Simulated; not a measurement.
The system is NiTe2 (Melonite).

```
Te Ni
1.0
     3.86100    0.00000    0.00000
    -1.93050    3.34372    0.00000
     0.00000    0.00000    5.29700
Te Ni
2 1
Cartesian
  1.9305 1.1146 3.9727
  0.0000 2.2291 1.3242
  0.0000 0.0000 0.0000
```

Base run:

| Property | Result |
| --- | --- |
| Program | unnamed code |
| Functional | PBE |
| Potentials or basis | built-in PAW |
| Cutoff | 420 eV (not typed: the program's choice for these potentials) |
| k mesh | 7 × 7 × 4 |
| Occupations | fermi-dirac, width 0.05 eV |
| Spin | collinear spin, ferromagnetic start |
| Starting moments | [0.0, 0.0, 2.0] μB |
| Fixed moment | 2 μB |

Its results: pressure 4.3 GPa; site moments Te +0.28; Ni +0.79 μB; largest force 0.495 eV/Å.

Task: After a change of settings the same cell gave: pressure 0.9 GPa; site moments Te +0.02; Ni +0.10 μB; largest force 0.039 eV/Å. Which change was it?
A. fixed moment from 2 μB to 0.2 μB; moments at the start from [0.0, 0.0, 2.0] to [0.0, 0.0, 0.2]
B. fixed moment from 2 μB to 1.5 μB; moments at the start from [0.0, 0.0, 2.0] to [0.0, 0.0, 1.5]
C. fixed moment from 2 μB to 1.2 μB; moments at the start from [0.0, 0.0, 2.0] to [0.0, 0.0, 1.2]

Result: A.

Caveats: the total moment is fixed, so each spin has its own Fermi level; the thresholds are loose for stress; a cell with one magnetic atom can't hold antiferromagnetic order, which such compounds often take (some runs).

Timing: 7 timed runs behind this (PBE single point; inputs of 3 atoms) took 4.9 to 6.4 s of wall time each (median 5.3 s), on 2 threads of Arm Neoverse V2. Launch command: `dft run input.yaml --threads 2 --pin off --max-ram 5632MiB --backend cpu --events-out ev --progress --plain --runs-dir out`. The hosts were shared, so the times are rough. The program was a development build.
